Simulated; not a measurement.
Space group Pmmn:1 (No. 59). a = 3.573 Å, b = 11.532 Å, c = 4.417 Å, α = 90.00°, β = 90.00°, γ = 90.00°
```json
{"atom": "V", "site": "4e", "symmetry": "m..", "x": "0.0000", "y": "0.8513", "z": "0.1136"}
{"atom": "O", "site": "2a", "symmetry": "mm2", "x": "0.0000", "y": "0.0000", "z": "0.0020"}
{"atom": "O", "site": "4e", "symmetry": "m..", "x": "0.0000", "y": "0.8545", "z": "0.4723"}
{"atom": "O", "site": "4e", "symmetry": "m..", "x": "0.5000", "y": "0.8186", "z": "0.0054"}
```

Equation of state of this V2O5 structure (not necessarily the ground state), with shape and atoms relaxed at each volume where symmetry leaves them free. Computed with an electronic-structure code, DFT PBE+U+D3(BJ), scalar-relativistic, plane waves, PAW.

Plane waves to 420 eV, a k mesh through Γ of 4×6×8 on the computed 14-atom cell and Gaussian smearing (0.02 eV); U_eff V 3.25 eV on the d shells (Löwdin-orthogonalised atomic orbitals); no spin polarisation.

| V (Å³/atom) | E − E(largest V) (meV/atom) | P (GPa) | gap on mesh (eV) |
| --- | --- | --- | --- |
| 11.832 | 11.09 | 6.45 | 1.89 |
| 12.222 | -1.07 | 3.57 | 2.01 |
| 12.612 | -6.87 | 1.39 | 2.12 |
| 13.003 | -8.48 | 0.03 | 2.23 |
| 13.393 | -7.53 | -0.80 | 2.32 |
| 13.783 | -4.96 | -1.35 | 2.38 |
| 14.303 | 0.00 | -1.72 | 2.43 |

Fit a third-order Birch–Murnaghan equation to E(V).

V0 = 13.02 Å³/atom, B0 = 37 GPa, B0' = 14.3. B0' is unusual or poorly fixed by this range.

1 further run of this set didn't finish or converge.

Cost: 7 runs of about 2.5 core-hours in all, on Intel Xeon Processor @ 2.50GHz (Skylake/Cascade Lake) (shared hosts).